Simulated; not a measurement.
Crystal: NiS.

```
Ni S
1.0
     3.42500    0.00000    0.00000
    -1.71250    2.96614    0.00000
     0.00000    0.00000    5.34000
Ni S
2 2
Direct
  0.00000 0.00000 0.50000
  0.00000 0.00000 0.00000
  0.66667 0.33333 0.75000
  0.33333 0.66667 0.25000
```

Base run:

| Item | Value |
| --- | --- |
| Program | unnamed code |
| Functional | r2SCAN |
| Potentials or basis | built-in PAW |
| Cutoff | 500 eV (not typed: the program's choice for these potentials) |
| k mesh | 9 × 9 × 5 |
| Occupations | fermi-dirac, width 0.05 eV |
| Spin | collinear spin, ferromagnetic start |
| Starting moments | [1.0, 1.0, 0.0, 0.0] μB |

Its results: band gap on the k mesh 0.71 eV, indirect (least direct gap 0.94 eV); pressure 4.2 GPa; net moment 0.00 μB per cell.

**Question.** The run is repeated on the same cell with these changes: functional from r2SCAN to BLYP; cutoff from 500 eV (not typed: the program's choice for these potentials) to 420 eV (not typed: the program's choice for these potentials). What comes out?

**Answer.** Band gap on the k mesh none (metal or under the smearing width); pressure 7.5 GPa; net moment 0.00 μB per cell.

r2SCAN gives the wider gap, since meta-GGAs in the generalised Kohn-Sham scheme recover part of the derivative discontinuity.

Caveats: the PAW data sets come from PBE, with cores solved anew for the run's functional, which leaves a small shift of forces and pressure; the starting moments weren't kept; the magnetic or orbital state may not be the lowest (some runs); the k mesh misses the band edges, so the gap on the mesh is wider than the one along the path (some runs).

Wall time of the runs with 4 atoms in the input: BLYP band structure, 34 s; r2SCAN band structure, 3.4 min. They ran on 2 threads of Intel Xeon at 2.5 GHz (Skylake/Cascade Lake). Launch command: `dft run input.yaml --threads 2 --pin off --max-ram 5632MiB --backend cpu --events-out ev --progress --plain --runs-dir out`. The times give a sense of scale, and aren't a controlled comparison. The hosts were shared, so the times are rough. The program was a development build.
